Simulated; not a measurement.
## Sr: the effect of target pressure

Sr:

```
CELL_PARAMETERS angstrom
0.00000 3.04235 3.04235
3.04235 0.00000 3.04235
3.04235 3.04235 0.00000
ATOMIC_POSITIONS crystal
Sr 0.00000 0.00000 0.00000
```

Alike in all runs:

```yaml
Program: an electronic-structure code
Task: relaxation of cell and atoms
Functional: PBE
Potentials_or_basis: built-in PAW
Cutoff: "420 eV (not typed: the program's choice for these potentials)"
k_mesh: 8 × 8 × 8
Occupations: fermi-dirac, width 0.05 eV
Spin: no spin polarisation
```

Each run relaxes the cell or the atoms first.

| target pressure | relaxed volume (Å³/atom) |
| --- | --- |
| 0 GPa | 54.65 |
| 2 GPa | 47.89 |
| 5 GPa | 41.88 |
| 10 GPa | 35.74 |
| 20 GPa | 28.59 |
| 30 GPa | ? |

Task: What does the run with target pressure 30 GPa give?

Result: Relaxed volume 24.45 Å³/atom.

Worked out: A parabola through the other rows of the relaxed volume, of slope 1.31 Å³/atom per GPa there, extrapolates to 35.50 Å³/atom, against the run's 24.45.

Caveats: the plane-wave basis is chosen anew once the cell has moved, so the energies of steps on either side of that aren't comparable; the volume moved by over 15 % (some runs).

Run times: 6 timed runs behind this (PBE cell relaxation) took 2.3 to 5.1 s of wall time each (median 3.3 s), on 2 threads of Arm Neoverse V1. Launch command: `dft run input.yaml --threads 2 --pin off --max-ram 5632MiB --backend cpu --events-out ev --progress --plain --runs-dir out`. The hosts were shared, so the times are rough. The program was a development build.
